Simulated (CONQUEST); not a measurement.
Here is a CONQUEST 1.3 calculation.

Contents of Conquest_input:

```
IO.Title PbO
IO.Coordinates coords.dat
IO.FractionalAtomicCoords T
IO.Iprint 2
IO.Iprint_init 1
General.NumberOfSpecies 2
General.PseudopotentialType hamann
General.DistanceUnits A
General.FunctionalType -116133
General.DifferentFunctional T
AtomMove.TypeOfRun static
AtomMove.FullStress T
Grid.GridCutoff 100
DM.SolutionMethod diagon
Diag.MPMesh T
Diag.GammaCentred T
Diag.MPMeshX 5
Diag.MPMeshY 5
Diag.MPMeshZ 4
Diag.kT 0.00183747
minE.SCTolerance 1e-6
Diag.SmearingType 1
Diag.MPOrder 2
SC.MaxIters 100
IO.AtomChargeOutput T
%block ChemicalSpeciesLabel
1 207.200 Pb
2 16.000 O
%endblock
```

The input coords.dat:

```
    3.9900000000     0.0000000000     0.0000000000
    0.0000000000     3.9900000000     0.0000000000
    0.0000000000     0.0000000000     5.0100000000
4
  0.0000000000   0.5000000000   0.2400000000 1 T T T
  0.5000000000   0.0000000000   0.7600000000 1 T T T
  0.5000000000   0.5000000000   0.0000000000 2 T T T
  0.0000000000   0.0000000000   0.0000000000 2 T T T
```

Potentials or basis: PseudoDojo NC PBE, DZP, grid cutoff 100 Ha.

Launch:

```sh
$ OMP_NUM_THREADS=1 Conquest
```

(1) Predict the band gap on the k mesh.

(2) Predict the largest force.

Results:

(1) 1.54 eV, indirect (least direct gap 2.26 eV).

(2) 0.089 eV/Å.

Caveat: the log labels positions in bohr as Å; the potentials were made for another functional, which shifts forces and pressure; spin-orbit coupling is left out, which as a rule narrows the gap of such compounds by several tenths of an eV; an odd mesh through Γ misses points on the zone boundary, where band edges often lie; the basis of atomic orbitals isn't converged, which shifts pressures, moduli and gaps.

The PBEsol single point behind this took 33 s of wall time on one thread of Intel Xeon Platinum 8488C (Sapphire Rapids). The host was shared with other jobs.
